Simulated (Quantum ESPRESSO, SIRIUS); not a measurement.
This is a calculation of AgRh for Quantum ESPRESSO 7.5. Atoms were shifted at random by some hundredths of an Å from the given cell, which wasn't relaxed again for these runs. The cell comes from a database or a generator and needn't be the stable form of this composition.

The input pw.in:

```
&CONTROL
  calculation = 'scf'
  prefix = 'pwscf'
  outdir = './tmp'
  pseudo_dir = './pseudo'
  tprnfor = .true.
  tstress = .true.
  disk_io = 'nowf'
/
&SYSTEM
  ibrav = 0
  nat = 2
  ntyp = 2
  ecutwfc = 56
  ecutrho = 448
  nbnd = 25
  occupations = 'smearing'
  smearing = 'fd'
  degauss = 0.00367493
/
&ELECTRONS
  conv_thr = 4d-10
  electron_maxstep = 120
  mixing_beta = 0.5
/
ATOMIC_SPECIES
Ag   107.8682 ag_pbesol_v1.4.uspp.F.UPF
Rh   102.9055 rh_pbesol_v1.4.uspp.F.UPF
CELL_PARAMETERS angstrom
   2.7775881998    0.0000000000    0.0000000000
  -1.3887940999    2.4054619423    0.0000000000
   0.0000000000    0.0000000000    4.8086020000
ATOMIC_POSITIONS crystal
Ag    -0.0272880000   -0.0047970000    0.5034490000
Rh     0.6713290000    0.3145220000   -0.0088590000
K_POINTS automatic
11 11 6 0 0 0
```

Potentials or basis: GBRV 1.5 PBEsol.

The run is started by

```console
$ OMP_NUM_THREADS=1 mpirun -n 2 pw.x -nk 2 -in pw.in > pw.out
```

Question: Translate it to SIRIUS 7.12.0. Potentials or basis there: PseudoDojo 0.4.1 PBEsol standard (scalar relativistic), cutoff 1202 eV.

Answer: As run (cutoffs and basis follow the program's own potentials, and thresholds, step limits or extra output files can differ):

sirius.json

```json
{
  "control": {
    "processing_unit": "cpu",
    "verbosity": 2,
    "num_bands_to_print": 27,
    "print_forces": true,
    "print_stress": true
  },
  "parameters": {
    "electronic_structure_method": "pseudopotential",
    "xc_functionals": ["XC_GGA_X_PBE_SOL", "XC_GGA_C_PBE_SOL"],
    "gk_cutoff": 9.4,
    "pw_cutoff": 18.8,
    "ngridk": [11, 11, 6],
    "shiftk": [0, 0, 0],
    "smearing": "fermi_dirac",
    "smearing_width": 0.0018374661,
    "num_bands": 27,
    "num_mag_dims": 0,
    "num_dft_iter": 100,
    "energy_tol": 1e-08,
    "density_tol": 1e-06
  },
  "iterative_solver": {
    "type": "davidson",
    "min_tolerance": 1e-10
  },
  "mixer": {
    "type": "anderson",
    "beta": 0.7,
    "max_history": 8
  },
  "settings": {
    "tol_ne": 1e-10,
    "pseudo_grid_cutoff": 6.5
  },
  "unit_cell": {
    "lattice_vectors": [
      [5.248880984614, 0.0, 0.0],
      [-2.624440492307, 4.545664274157, 0.0],
      [0.0, 0.0, 9.086940822328]
    ],
    "atom_coordinate_units": "lattice",
    "atom_types": ["Ag", "Rh"],
    "atom_files": {
      "Rh": "Rh.json",
      "Ag": "Ag.json"
    },
    "atoms": {
      "Ag": [
        [-0.027288, -0.004797, 0.503449]
      ],
      "Rh": [
        [0.671329, 0.314522, -0.008859]
      ]
    }
  }
}
```

Potentials or basis: PseudoDojo 0.4.1 PBEsol standard (scalar relativistic).

Launch:

```console
$ upf_to_json Rh.upf
$ upf_to_json Ag.upf
$ OMP_NUM_THREADS=4 sirius.scf --input=sirius.json --output=out.json --task=0
```

Both were run:

|  | Quantum ESPRESSO | SIRIUS |
| --- | --- | --- |
| Pressure | -10.2 GPa | -10.1 GPa |
| Largest force | 0.394 eV/Å | 0.390 eV/Å |

The potentials hold 34 and 36 valence electrons a cell.

The cell lies far from this level's equilibrium.

Pressure is positive in compression.

Wall-clock times with 2 atoms in the input: PBEsol single point in Quantum ESPRESSO, 4 min on 2 MPI ranks of Intel Xeon at 2.5 GHz (Skylake/Cascade Lake). Each time covers all that its run computed. The hosts were shared, so the times are rough.
